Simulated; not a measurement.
Take a crystal in which Al has been replaced by In on all its sites, with the cell rescaled by a rough guess (in some cases also distorted within its space group) and nothing relaxed:

```yaml
crystal:
  lattice:
    - [-2.04297, 2.04297, 4.57234]
    - [2.04297, -2.04297, 4.57234]
    - [2.04297, 2.04297, -4.57234]
  atoms:
    - { symbol: Li, position: [0.75000, 0.25000, 0.50000] }
    - { symbol: Li, position: [0.25000, 0.75000, 0.50000] }
    - { symbol: Li, position: [0.50000, 0.50000, 0.00000] }
    - { symbol: In, position: [0.00000, 0.00000, 0.00000] }
```

Computed with DFT PBEsol, scalar-relativistic, plane waves, PAW.

Plane waves to 420 eV, a k mesh through Γ of 14×14×14 on the computed 4-atom cell and Gaussian smearing (0.10 eV); no spin polarisation.

Problem. What pressure does the cell carry?

Solution. The pressure is -1.5 GPa (positive in compression), so the cell would contract.

Problem. Is it a metal on this mesh?

Solution. Yes, a band crosses the Fermi level.

Problem. What is its energy against the elements in their standard states?

Solution. -0.241 eV/atom at this unrelaxed geometry, with the elements in the same functional.

Cost: 3 timed runs behind this took 2.1 to 41 s of wall time each, on one thread (processor not recorded). Of these: PBEsol single point, 14 s. The program was a development build.
